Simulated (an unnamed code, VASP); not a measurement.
## TiSi: VASP and the unnamed code over several settings

```
Ti Si
1.0
     1.80399   -2.10341    0.00000
     1.80399    2.10341    0.00000
     0.00000    0.00000    3.77840
Ti Si
1 1
Direct
  0.50000 0.50000 0.00000
  0.00000 0.00000 0.50000
```

Change from the starting cell: volume scaled by 0.98.

Single points on this cell with VASP 6.6.1 and the unnamed code. Each row is one pair of runs. Alike in all rows: spin: off; k mesh: 10 × 10 × 7; smearing: fermi-dirac, width 0.05 eV; VASP's potentials, cutoff: VASP PAW PBE potentials, release 64 (Ti_sv, Si), 520 eV.

| level | unnamed code's potentials, cutoff | gap on the k mesh at the Fermi level (eV), VASP | gap on the k mesh at the Fermi level (eV), the unnamed code | pressure (GPa), VASP | pressure (GPa), the unnamed code | largest component of the traceless stress (GPa), VASP | largest component of the traceless stress (GPa), the unnamed code |
| --- | --- | --- | --- | --- | --- | --- | --- |
| PBE | unnamed-code PAW, 420 eV | none | none | 2.9 | 3.0 | 0.92 | 0.89 |
| PBE | unnamed-code PAW earlier set, 910 eV | none | none | 2.9 | 2.9 | 0.92 | 0.89 |
| PBE | JTH PAW, 1230 eV | none | none | 2.9 | 3.2 | 0.92 | 0.87 |
| PBE | SPMS NC, 707 eV | none | none | 2.9 | 2.9 | 0.92 | 0.87 |
| PBE | PseudoDojo standard (PBE files), 1143 eV | none | none | 2.9 | 2.9 | 0.92 | 0.86 |
| PBE | PseudoDojo stringent (PBE files), 1143 eV | none | none | 2.9 | 2.9 | 0.92 | 0.86 |
| PBE | unnamed-code NC, 1155 eV | none | none | 2.9 | 2.9 | 0.92 | 0.86 |
| PBEsol | unnamed-code PAW, 420 eV | none | none | -1.5 | -1.6 | 0.94 | 0.87 |

Pressure (GPa): the two programs differ by at most 0.31; largest component of the traceless stress (GPa): the two programs differ by at most 0.063.

A gap of «none» marks a metal or a gap that the smearing closes.

Caveats: the PAW data sets were made with another functional, which shifts forces and pressure a little (VASP); the PAW data sets come from PBE, with cores solved anew for the run's functional, which leaves a small shift of forces and pressure (unnamed code).

Wall times: PBEsol single point in the unnamed code, 3.9 s on one thread; PBE single point in the unnamed code (7 runs), 2.7 to 7.6 s each on 2 threads. They ran on various Arm Neoverse and Intel Xeon processors. The hosts were shared, and the unnamed code was a development build.
